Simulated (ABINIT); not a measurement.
# SnSe2 (P-3m1) in ABINIT: settings compared, part 2 of 2

ABINIT 10.8.3 (patched build). Earlier steps stand in the parts before.

## (3) Single point, PBE

The input, run.abi:

```
# Pseudopotentials
pp_dirpath "./"
pseudos "Sn_ONCV_PBE-1.2.upf, Se_ONCV_PBE-1.2.upf"

# Structure
acell 7.2017462609 7.2017462609 11.5953595007
rprim
     1.0000000000     0.0000000000     0.0000000000
    -0.5000000000     0.8660254038     0.0000000000
     0.0000000000     0.0000000000     1.0000000000
ntypat 2
znucl 50 34
natom 3
typat 1 2 2
xred
     0.0000000000     0.0000000000     0.0000000000
     0.6666666667     0.3333333333     0.7510000000
     0.3333333333     0.6666666667     0.2490000000

# Plane-wave basis
ecut 39.0

# k points
kptopt 1
ngkpt 6 6 4
nshiftk 1
shiftk 0.0 0.0 0.0

# Exchange and correlation
ixc 11

# Bands and occupations
nband 17
occopt 3
tsmear 0.00183747

# SCF cycle
nstep 100
tolvrs 1.0e-10

# Output
iomode 3
prtwf 0
prtden 0
prteig 0
prtebands 0
```

Potentials or basis: SG15 NC PBE v1.2.

Launch:

```
> abinit run.abi > log 2>&1
```

run.abo:

```text
.Version 10.8.3 of ABINIT
 Symmetries : space group P-3 m 1 (#164); Bravais hP (primitive hexag.)
================================================================================
 Values of the parameters that define the memory need of the present run
     intxc =       0    ionmov =       0      iscf =       7    lmnmax =       6
     lnmax =       6     mgfft =      72  mpssoang =       3    mqgrid =    3260
     natom =       3  nloc_mem =       1    nspden =       1   nspinor =       1
    nsppol =       1      nsym =      12    n1xccc =       0    ntypat =       2
    occopt =       3   xclevel =       2
       mpw =        6078          nfft =      145800          nkpt =          24
================================================================================
================================================================================

--------------------------------------------------------------------------------
------------- Echo of variables that govern the present computation ------------
--------------------------------------------------------------------------------
 -outvars: echo values of preprocessed input variables --------
            acell      7.2017462609E+00  7.2017462609E+00  1.1595359501E+01 Bohr
              amu      1.18710000E+02  7.89600000E+01
             ecut      3.90000000E+01 Hartree
              ixc          11
         kptrlatt        6    0    0      0    6    0      0    0    4
          kptrlen      4.32104776E+01
            natom           3
            nband          17
            ngfft          45      45      72
             nkpt          24
            nstep         100
             nsym          12
           ntypat           2
           occopt           3
           prtden           0
        prtebands           0
           prteig           0
            prtwf           0
            rprim      1.0000000000E+00  0.0000000000E+00  0.0000000000E+00
                      -5.0000000000E-01  8.6602540380E-01  0.0000000000E+00
                       0.0000000000E+00  0.0000000000E+00  1.0000000000E+00
          spgroup         164
           tolvrs      1.00000000E-10
           tsmear      1.83747000E-03 Hartree
            typat      1  2  2
[... 137 lines left out ...]
    2     -0.00000000000000    -0.00000000000000    -0.01533271325016
    3      0.00000000000000     0.00000000000000     0.01533271325016
 frms,max,avg= 7.2279103E-03 1.5332713E-02   0.000E+00  0.000E+00  0.000E+00 h/b

 cartesian forces (eV/Angstrom) at end:
    1     -0.00000000000000     0.00000000000000    -0.00000000000000
    2     -0.00000000000000    -0.00000000000000    -0.78843981587942
    3      0.00000000000000     0.00000000000000     0.78843981587942
 frms,max,avg= 3.7167409E-01 7.8843982E-01   0.000E+00  0.000E+00  0.000E+00 e/A
 length scales=  7.201746260900  7.201746260900 11.595359500700 bohr
              =  3.810999997389  3.810999997389  6.135999995835 angstroms
 Fermi (or HOMO) energy (hartree) =   0.18075   Average Vxc (hartree)=  -0.34205
 Eigenvalues (hartree) for nkpt=  24  k points:
 kpt#   1, nband= 17, wtk=  0.00694, kpt=  0.0000  0.0000  0.0000 (reduced coord)
  -0.61876   -0.61876   -0.61700   -0.61663   -0.61663   -0.34854   -0.28323   -0.05708
   0.14090    0.14090    0.15163    0.15163    0.16623    0.20566    0.27493    0.33681
   0.33681
      occupation numbers for kpt#   1
   2.00000    2.00000    2.00000    2.00000    2.00000    2.00000    2.00000    2.00000
   2.00000    2.00000    2.00000    2.00000    1.99926    0.00000    0.00000    0.00000
   0.00000
 prteigrs : prtvol=0 or 1, do not print more k-points.

--- !EnergyTerms
iteration_state     : {dtset: 1, }
comment             : Components of total free energy in Hartree
kinetic             :  3.83018863049335E+01
hartree             :  2.27562603836464E+01
xc                  : -1.15490588748292E+01
Ewald energy        : -5.60869136600165E+01
psp_core            :  2.69668674032524E+00
local_psp           : -6.38291471226554E+01
non_local_psp       : -1.15545310335606E+01
internal            : -7.92648172621566E+01
'-kT*entropy'       : -1.07847762708114E-06
total_energy        : -7.92648183406342E+01
total_energy_eV     : -2.15690558758452E+03
band_energy         : -6.57685142104606E+00
...

 Cartesian components of stress tensor (hartree/bohr^3)
  sigma(1 1)= -1.75189093E-04  sigma(3 2)=  0.00000000E+00
  sigma(2 2)= -1.75189094E-04  sigma(3 1)=  0.00000000E+00
  sigma(3 3)= -2.20822163E-04  sigma(2 1)=  0.00000000E+00

-Cartesian components of stress tensor (GPa)         [Pressure=  5.6018E+00 GPa]
- sigma(1 1)= -5.15424108E+00  sigma(3 2)=  0.00000000E+00
- sigma(2 2)= -5.15424108E+00  sigma(3 1)=  0.00000000E+00
- sigma(3 3)= -6.49681235E+00  sigma(2 1)=  0.00000000E+00

== END DATASET(S) ==============================================================
================================================================================

 -outvars: echo values of variables after computation  --------
            acell      7.2017462609E+00  7.2017462609E+00  1.1595359501E+01 Bohr
           etotal     -7.9264818341E+01
            fcart     -4.9851709583E-29  2.0147328563E-28 -0.0000000000E+00
                      -1.9940683833E-28 -5.7563795893E-28 -1.5332713250E-02
                       2.4925854791E-28  3.7416467331E-28  1.5332713250E-02
            rprim      1.0000000000E+00  0.0000000000E+00  0.0000000000E+00
                      -5.0000000000E-01  8.6602540380E-01  0.0000000000E+00
                       0.0000000000E+00  0.0000000000E+00  1.0000000000E+00
           strten     -1.7518909340E-04 -1.7518909358E-04 -2.2082216331E-04
                       0.0000000000E+00  0.0000000000E+00  0.0000000000E+00
           xangst      0.0000000000E+00  0.0000000000E+00  0.0000000000E+00
                       1.9054999987E+00  1.1001409372E+00  4.6081359969E+00
                      -5.4052144433E-16  2.2002818744E+00  1.5278639990E+00
             xred      0.0000000000E+00  0.0000000000E+00  0.0000000000E+00
                       6.6666666667E-01  3.3333333333E-01  7.5100000000E-01
                       3.3333333333E-01  6.6666666667E-01  2.4900000000E-01
 Calculation completed.
```

What came out:

- Free energy: -2156.9056 eV
- Pressure: 5.6 GPa
- Largest force: 0.788 eV/Å
- Band gap on the k mesh: 0.80 eV, indirect (least direct gap 1.07 eV)
- Valence electrons inside the program's atomic spheres: Sn 10.30; Se 3.26

Forces on the atoms (eV/Å):
```
Sn   0.000  0.000  0.000
Se   0.000  0.000 -0.788
Se   0.000  0.000  0.788
```

Stress tensor (GPa, compression positive):
```
5.15 0.00 0.00
0.00 5.15 0.00
0.00 0.00 6.50
```

Caveat: spin-orbit coupling is left out, which moves the levels of the heavy elements; this functional lacks dispersion, which binds the layers, so the pressure and a relaxed spacing across them are unreliable.

## (4) Single point, PBEsol

The input, run.abi:

```
# Pseudopotentials
pp_dirpath "./"
pseudos "Sn.GGA_PBE-JTH_sp.xml, Se.GGA_PBE-JTH.xml"

# Structure
acell 3*1.0 Angstrom
rprim
     3.8110000000     0.0000000000     0.0000000000
    -1.9055000000     3.3004228138     0.0000000000
     0.0000000000     0.0000000000     6.1360000000
ntypat 2
znucl 50 34
natom 3
typat 1 2 2
xcart
     0.0000000000     0.0000000000     0.0000000000
     3.6008731308     2.0789650710     8.7081149850
    -0.0000000004     4.1579301426     2.8872445157

# Plane-wave basis
ecut 272.113862 eV
pawecutdg 20.0

# k points
kptopt 1
ngkpt 6 6 4
nshiftk 1
shiftk 0.0 0.0 0.0

# Exchange and correlation
ixc -116133

# Bands and occupations
nband 12
occopt 3
tsmear 0.05 eV

# SCF cycle
nstep 100
tolvrs 1.0e-9

# Output
iomode 3
prtwf 0
prtden 0
prteig 0
prtebands 0
enunit 2
prtvol 2
```

Potentials or basis: JTH PAW PBE v2.0 sp.

Launch:

```
> abinit run.abi > log 2>&1
```

It converged, with:

```
Free energy                                           : -620.8005 eV
Largest force                                         : 0.654 eV/Å
Band gap on the k mesh                                : 0.71 eV, indirect (least direct gap 0.97 eV)
Valence electrons inside the program's atomic spheres : Sn 2.51; Se 3.92
```

Forces in eV/Å, atoms in the order of the input:
```
Sn   0.000  0.000  0.000
Se   0.000  0.000 -0.654
Se   0.000  0.000  0.654
```

Levels at points of the mesh, in eV from the valence-band top:
| k point | band 5 | band 6 | band 7 | band 8 | band 9 | band 10 | band 11 | band 12 |
| --- | --- | --- | --- | --- | --- | --- | --- | --- |
| (0.00, 0.00, 0.00) | -0.70 | -0.43 | -0.43 | 0.00 | 0.97 | 2.85 | 4.58 | 4.58 |
| (0.50, 0.00, 0.00) | -2.96 | -2.72 | -1.27 | -0.35 | 1.06 | 3.70 | 5.30 | 5.42 |
| (0.00, 0.00, 0.50) | -0.79 | -0.79 | -0.28 | -0.28 | 2.37 | 2.81 | 4.30 | 4.30 |
| (0.50, 0.00, 0.50) | -2.55 | -2.03 | -0.90 | -0.74 | 0.78 | 4.19 | 4.74 | 5.71 |

Caveat: the cutoff is too short for stress, so the log's stress isn't used; the PAW data sets were made with another functional, which shifts forces and pressure a little; spin-orbit coupling is left out, which moves the levels of the heavy elements; this set keeps more shells in the core, which shifts pressures and gaps; this functional lacks dispersion, which binds the layers, so the pressure and a relaxed spacing across them are unreliable.

## (5) Single point, LDA

The input, run.abi:

```
pp_dirpath "./"
pseudos "Sn.upf, Se.upf"

acell 3*1.0
rprim
     7.2017462609     0.0000000000     0.0000000000
    -3.6008731305     6.2368952135     0.0000000000
     0.0000000000     0.0000000000    11.5953595007
ntypat 2
znucl 50 34
natom 3
typat 1 2 2
xred
     0.0000000000     0.0000000000     0.0000000000
     0.6666666667     0.3333333333     0.7510000000
     0.3333333333     0.6666666667     0.2490000000

ecut 39.0

kptopt 1
ngkpt 6 6 4
nshiftk 1
shiftk 0.0 0.0 0.0

ixc 7

nband 28
occopt 3
tsmear 0.00183747

nstep 100
tolvrs 1.0e-10

iomode 3
prtwf 0
prtden 0
prteig 0
prtebands 0
enunit 2
```

Potentials or basis: PseudoDojo NC SR LDA v0.4.1 standard.

Launch:

```
> abinit run.abi > log 2>&1
```

run.abo:

```text
.Version 10.8.3 of ABINIT
 Symmetries : space group P-3 m 1 (#164); Bravais hP (primitive hexag.)
================================================================================
 Values of the parameters that define the memory need of the present run
     intxc =       0    ionmov =       0      iscf =       7    lmnmax =       6
     lnmax =       6     mgfft =      72  mpssoang =       3    mqgrid =    3260
     natom =       3  nloc_mem =       1    nspden =       1   nspinor =       1
    nsppol =       1      nsym =      12    n1xccc =    2501    ntypat =       2
    occopt =       3   xclevel =       1
       mpw =        6078          nfft =      145800          nkpt =          24
================================================================================
================================================================================

--------------------------------------------------------------------------------
------------- Echo of variables that govern the present computation ------------
--------------------------------------------------------------------------------
 -outvars: echo values of preprocessed input variables --------
            acell      1.0000000000E+00  1.0000000000E+00  1.0000000000E+00 Bohr
              amu      1.18710000E+02  7.89600000E+01
             ecut      3.90000000E+01 Hartree
           enunit           2
              ixc           7
         kptrlatt        6    0    0      0    6    0      0    0    4
          kptrlen      4.32104776E+01
            natom           3
            nband          28
            ngfft          45      45      72
             nkpt          24
            nstep         100
             nsym          12
           ntypat           2
           occopt           3
           prtden           0
        prtebands           0
           prteig           0
            prtwf           0
            rprim      7.2017462609E+00  0.0000000000E+00  0.0000000000E+00
                      -3.6008731305E+00  6.2368952135E+00  0.0000000000E+00
                       0.0000000000E+00  0.0000000000E+00  1.1595359501E+01
          spgroup         164
           tolvrs      1.00000000E-10
           tsmear      1.83747000E-03 Hartree
[... 150 lines left out ...]
 Eigenvalues (hartree) for nkpt=  24  k points:
 kpt#   1, nband= 28, wtk=  0.00694, kpt=  0.0000  0.0000  0.0000 (reduced coord)
  -1.59494   -1.59494   -1.59493   -1.59493   -1.59307   -1.59307   -1.59305   -1.59305
  -1.59240   -1.59239   -0.64543   -0.64543   -0.64380   -0.64332   -0.64332   -0.38387
  -0.31834   -0.09328    0.10750    0.10750    0.11917    0.11917    0.13357    0.16456
   0.23633    0.30003    0.30003    0.42918
      occupation numbers for kpt#   1
   2.00000    2.00000    2.00000    2.00000    2.00000    2.00000    2.00000    2.00000
   2.00000    2.00000    2.00000    2.00000    2.00000    2.00000    2.00000    2.00000
   2.00000    2.00000    2.00000    2.00000    2.00000    2.00000    1.99727    0.00007
   0.00000    0.00000    0.00000    0.00000
 prteigrs : prtvol=0 or 1, do not print more k-points.

 Fermi (or HOMO) energy (eV) =   3.96435   Average Vxc (eV)= -10.40242
 Eigenvalues (   eV  ) for nkpt=  24  k points:
 kpt#   1, nband= 28, wtk=  0.00694, kpt=  0.0000  0.0000  0.0000 (reduced coord)
 -43.40049  -43.40049  -43.40028  -43.40028  -43.34976  -43.34976  -43.34923  -43.34923
 -43.33133  -43.33121  -17.56315  -17.56315  -17.51879  -17.50567  -17.50567  -10.44569
  -8.66256   -2.53820    2.92523    2.92523    3.24275    3.24275    3.63465    4.47783
   6.43073    8.16417    8.16417   11.67872
 prteigrs : prtvol=0 or 1, do not print more k-points.

--- !EnergyTerms
iteration_state     : {dtset: 1, }
comment             : Components of total free energy in Hartree
kinetic             :  2.03703836795996E+02
hartree             :  9.60901684100044E+01
xc                  : -6.94723384785289E+01
Ewald energy        : -1.70524007114037E+02
psp_core            :  7.88137892783727E+00
local_psp           : -2.64461717362462E+02
non_local_psp       : -1.24192328179736E+02
internal            : -3.20975007000927E+02
'-kT*entropy'       : -3.58567900758254E-06
total_energy        : -3.20975010586606E+02
total_energy_eV     : -8.73417498837996E+03
band_energy         : -3.92676103273313E+01
...

 Cartesian components of stress tensor (hartree/bohr^3)
  sigma(1 1)= -3.40924084E-06  sigma(3 2)=  0.00000000E+00
  sigma(2 2)= -3.40924060E-06  sigma(3 1)=  0.00000000E+00
  sigma(3 3)= -5.18208192E-05  sigma(2 1)=  1.21285352E-13

-Cartesian components of stress tensor (GPa)         [Pressure=  5.7508E-01 GPa]
- sigma(1 1)= -1.00303328E-01  sigma(3 2)=  0.00000000E+00
- sigma(2 2)= -1.00303321E-01  sigma(3 1)=  0.00000000E+00
- sigma(3 3)= -1.52462114E+00  sigma(2 1)=  3.56833824E-09

== END DATASET(S) ==============================================================
================================================================================

 -outvars: echo values of variables after computation  --------
            acell      1.0000000000E+00  1.0000000000E+00  1.0000000000E+00 Bohr
           etotal     -3.2097501059E+02
            fcart     -9.9703419166E-29  4.0294657126E-28  1.1564823173E-18
                      -3.9881367666E-28 -4.6051036716E-28 -9.4519925920E-03
                       4.9851709583E-28  5.7563795899E-29  9.4519925920E-03
            rprim      7.2017462609E+00  0.0000000000E+00  0.0000000000E+00
                      -3.6008731305E+00  6.2368952135E+00  0.0000000000E+00
                       0.0000000000E+00  0.0000000000E+00  1.1595359501E+01
           strten     -3.4092408400E-06 -3.4092406023E-06 -5.1820819176E-05
                       0.0000000000E+00  0.0000000000E+00  1.2128535157E-13
           xangst      0.0000000000E+00  0.0000000000E+00  0.0000000000E+00
                       1.9054999987E+00  1.1001409372E+00  4.6081359969E+00
                      -1.7639782332E-11  2.2002818744E+00  1.5278639990E+00
             xred      0.0000000000E+00  0.0000000000E+00  0.0000000000E+00
                       6.6666666667E-01  3.3333333333E-01  7.5100000000E-01
                       3.3333333333E-01  6.6666666667E-01  2.4900000000E-01
 Calculation completed.
```

Results:

| Item | Value |
| --- | --- |
| Free energy | -8734.1750 eV |
| Pressure | 0.6 GPa |
| Largest force | 0.486 eV/Å |
| Band gap on the k mesh | 0.66 eV, indirect (least direct gap 0.84 eV) |
| Valence electrons inside the program's atomic spheres | Sn 10.51; Se 13.24 |

Forces in eV/Å, atoms in the order of the input:
```
Sn   0.000  0.000  0.000
Se   0.000  0.000 -0.486
Se   0.000  0.000  0.486
```

Stress tensor (GPa, compression positive):
```
0.10 0.00 0.00
0.00 0.10 0.00
0.00 0.00 1.52
```

Caveat: spin-orbit coupling is left out, which moves the levels of the heavy elements. A k mesh can miss the band edges.

## (6) Relaxation of cell and atoms, LDA

The input, run.abi:

```
# Pseudopotentials
pp_dirpath "./"
pseudos "Sn.LDA_PW-JTH.xml, Se.LDA_PW-JTH.xml"

# Structure
acell 7.2017462609 7.2017462609 11.5953595007
rprim
     1.0000000000     0.0000000000     0.0000000000
    -0.5000000000     0.8660254038     0.0000000000
     0.0000000000     0.0000000000     1.0000000000
ntypat 2
znucl 50 34
natom 3
typat 1 2 2
chkprim 0
chksymtnons 0
tolsym 1.0e-6
xred
            0.0            0.0            0.0
            2/3            1/3   0.7510000000
            1/3            2/3   0.2490000000

# Plane-wave basis
ecut 272.113862 eV
pawecutdg 20.0
ecutsm 0.5

# k points
kptopt 1
ngkpt 6 6 4
nshiftk 1
shiftk 0.0 0.0 0.0

# Exchange and correlation
ixc 7

# Bands and occupations
nband 17
occopt 3
tsmear 0.00183747

# SCF cycle
nstep 80
tolvrs 1.0e-12

# Output
iomode 3
prteig 0
prtebands 0
prtwf 0
prtden 0

# Relaxation
ionmov 22
optcell 2
ntime 50
tolmxf 2.0e-5
dilatmx 1.08
```

Potentials or basis: JTH PAW LDA v2.0.

Launch:

```
> abinit run.abi > log 2>&1
```

Results (log left out):

* Free energy: -2426.6240 eV
* Band gap on the k mesh: 0.63 eV, indirect (least direct gap 0.84 eV)

Caveat: the cutoff is too short for stress, so the log's stress isn't used; spin-orbit coupling is left out, which moves the levels of the heavy elements. A k mesh can miss the band edges.

## (7) Summary

| task | level | potentials or basis | cell | cutoff (eV) | fine-grid cutoff | cell freedom (optcell) | optimiser (ionmov) | cutoff smearing ecutsm (Ha) | force stop (Ha/bohr) | gap on the mesh (eV) | pressure (GPa) | largest force (eV/Å) |
| --- | --- | --- | --- | --- | --- | --- | --- | --- | --- | --- | --- | --- |
| single point | LDA | PseudoDojo NC SR LDA v0.4.1 standard | as given | 1061 | - | - | - | - | - | 0.66 | 0.6 | 0.49 |
| single point | PBE | SG15 NC PBE v1.2 | as given | 1061 | - | - | - | - | - | 0.80 | 5.6 | 0.79 |
| single point | PBEsol | JTH PAW PBE v2.0 sp | as given | 272 | 544.228 eV | - | - | - | - | 0.71 | - | 0.65 |
| relaxation of cell and atoms | LDA | JTH PAW LDA v2.0 | relaxed | 272 | 544.228 eV | 2 | 22 | 0.5 | 2e-05 | 0.63 | - | - |

Alike in all rows: no spin polarisation; k mesh 6 × 6 × 4; smearing fermi-dirac 0.05 eV.

Caveats: spin-orbit coupling is left out, which moves the levels of the heavy elements; this functional lacks dispersion, which binds the layers, so the pressure and a relaxed spacing across them are unreliable (some runs); the PAW data sets were made with another functional, which shifts forces and pressure a little (some runs); this set keeps more shells in the core, which shifts pressures and gaps (some runs).

Total energies depend on the potentials used, so only differences within one code and one set of settings carry meaning.
